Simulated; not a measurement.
SnIr: computed properties

Theory: DFT PBE, scalar-relativistic, plane waves, PAW.

Plane waves to 420 eV, a k mesh through Γ of 12×12×8 on the computed 4-atom cell and Gaussian smearing (0.10 eV); no spin polarisation.

The structure is relaxed at this level of theory with its symmetry kept. Whether it is the stable form of this composition wasn't checked.

```
CELL_PARAMETERS angstrom
4.03299 0.00000 0.00000
-2.01649 3.49267 0.00000
0.00000 0.00000 5.65939
ATOMIC_POSITIONS crystal
Sn 0.33333 0.66667 0.25000
Sn 0.66667 0.33333 0.75000
Ir 0.00000 0.00000 0.00000
Ir 0.00000 0.00000 0.50000
```

```
Space group                                                       : P6_3/mmc (No. 194)
Volume per atom                                                   : 19.93 Å³
Formation energy from the elements' standard states (uncorrected) : -0.200 eV/atom
Kohn–Sham band gap                                                : none (metal)
Density of states at the Fermi level                              : 1.71 states/eV per cell
Löwdin character within 0.5 eV of the Fermi level                 : Ir 5d 60 %, Sn 5p 27 %
Bulk modulus                                                      : 152 GPa
Its pressure derivative                                           : 5.0
Bader charges (e)                                                 : Sn (2 in the cell) 0.86, Ir (2 in the cell) -0.86
```

Spin-orbit coupling is left out, which matters for the bands of heavy elements.

Cost: 9 runs of about 4.6 core-minutes in all, on Intel Xeon 6975P-C (Granite Rapids) (shared hosts).